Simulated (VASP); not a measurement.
The system is CrSBr.

```
Br Cr S
1.0
     3.54046    0.00000    0.00000
     0.00000    4.75547    0.00000
     0.00000    0.00000    8.39404
Br Cr S
2 2 2
Direct
  0.50000 0.50000 0.33404
  0.00000 0.00000 0.66596
  0.00000 0.50000 0.12126
  0.50000 0.00000 0.87874
  0.00000 0.00000 0.07050
  0.50000 0.50000 0.92950
```

The cell is a database's computed one.

| Quantity | Value |
| --- | --- |
| Program | VASP 6.6.1 |
| Task | single point |
| Functional | PBEsol |
| Potentials or basis | VASP PAW PBE potentials, release 64 (Br, Cr_pv, S) |
| Cutoff | 520 eV |
| k mesh | 8 × 6 × 3 |
| Occupations | fermi-dirac, width 0.05 eV |
| Spin | collinear spin, ferromagnetic start |
| Starting moments | [0.0, 0.0, 3.0, 3.0, 0.0, 0.0] μB |

On this cell: pressure -2.9 GPa; largest force 0.334 eV/Å; net moment 6.00 μB per cell; site moments Br +0.01; Cr +2.92; S -0.12 μB; band gap on the k mesh 0.28 eV, direct.

The same run follows on a disturbed copy (atoms moved at random, drawn with an rms of 0.05 Å):

```
Br Cr S
1.0
     3.54046    0.00000    0.00000
     0.00000    4.75547    0.00000
     0.00000    0.00000    8.39404
Br Cr S
2 2 2
Direct
  0.50820 0.50590 0.33867
  0.00388 0.99245 0.66283
  0.99330 0.49263 0.12953
  0.48128 0.98669 0.87559
  0.99006 0.98947 0.07144
  0.50438 0.49998 0.93169
```

Question: What changes?

Answer: The energy moves by +14.7 meV/atom; pressure -3.4 GPa; largest force 0.802 eV/Å; net moment 6.00 μB per cell; site moments Br +0.01; Cr +2.93, +2.92; S -0.14, -0.13 μB; band gap on the k mesh 0.25 eV, direct.

Forces on the atoms (eV/Å):
```
Br  -0.218 -0.078 -0.109
Br  -0.253 -0.018  0.266
Cr   0.339  0.060 -0.725
Cr   0.425  0.280  0.505
S   -0.039  0.215 -0.420
S   -0.253 -0.459  0.483
```

Stress tensor (GPa, compression positive):
```
-3.36  0.00  0.17
 0.00 -3.36  0.03
 0.17  0.03 -3.33
```

Caveats: the PAW data sets were made with another functional, which shifts forces and pressure a little; an odd mesh through Γ misses points on the zone boundary, where band edges often lie; only a ferromagnetic start was run, and an antiferromagnetic order may lie lower in energy.

Time and hardware: of two timed runs behind this (PBEsol single point; inputs of 6 atoms), the shorter took 10 min of wall time and the longer 13 min, on 2 MPI ranks of AMD EPYC 7R43 (Zen 3). Launch command: `mpirun -np 2 vasp_std > vasp.out`. The hosts were shared with other jobs, which can slow a run.
